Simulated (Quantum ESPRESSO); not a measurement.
NbTe2:

```xyz
3
Lattice="3.7205 0.0000 0.0000 -1.8602 3.2220 0.0000 0.0000 0.0000 7.1483" Properties=species:S:1:pos:R:3 pbc="T T T"
Te    0.0000    2.1480    1.8183
Te    1.8602    1.0740    5.3300
Nb    0.0000    0.0000    0.0000
```

Measurements of this composition are mostly on another form, of space group No. 12.

```yaml
Program: Quantum ESPRESSO 7.5
Task: relaxation of cell and atoms
Functional: PBEsol
Potentials_or_basis: GBRV 1.5 PBEsol
Cutoff: 612 eV
Density_cutoff: 4898 eV
k_mesh: 8 × 8 × 4
Occupations: fermi-dirac, width 0.05 eV
Spin: no spin polarisation
```

At the start: pressure -3.3 GPa; volume 28.56 Å³/atom.

Q: How do energy, volume and symmetry change on relaxing?

A: Over 12 steps the energy falls by 27.3 meV/atom and the volume is 25.59 Å³/atom (-10.4 %); space group P-3m1 (No. 164, to 0.05 Å).

Step by step:
```tsv
step	energy change (eV)	largest force (eV/Å)	pressure (GPa)	volume (Å³)
1	0.0000	0.1043	-3.30	85.69
2	-0.0136	0.0023	-2.64	84.97
3	-0.0387	0.3860	0.02	82.15
4	-0.0430	0.3691	0.12	81.79
5	-0.0612	0.0650	0.07	79.59
6	-0.0619	0.0480	-0.11	79.74
7	-0.0646	0.0053	-0.58	79.95
8	-0.0689	0.0615	-1.04	79.80
9	-0.0760	0.1236	-1.36	78.77
10	-0.0799	0.1111	-0.94	77.50
11	-0.0817	0.0334	-0.25	76.85
12	-0.0819	0.0021	0.01	76.76
```

Final structure:
```yaml
crystal:
  lattice:
    - [3.63657, 0.00000, 0.00000]
    - [-1.81829, 3.14936, 0.00000]
    - [0.00000, 0.00000, 6.70268]
  atoms:
    - { symbol: Te, position: [0.33333, 0.66667, 0.27315] }
    - { symbol: Te, position: [0.66667, 0.33333, 0.72685] }
    - { symbol: Nb, position: [0.00000, 0.00000, 0.00000] }
```

Caveat: this functional lacks dispersion, which binds the layers, so the pressure and a relaxed spacing across them are unreliable.

The PBEsol cell relaxation behind this (3 atoms in its input) needed 3.8 min on 2 MPI ranks of Arm Neoverse V2. The host was shared, so the time is rough.
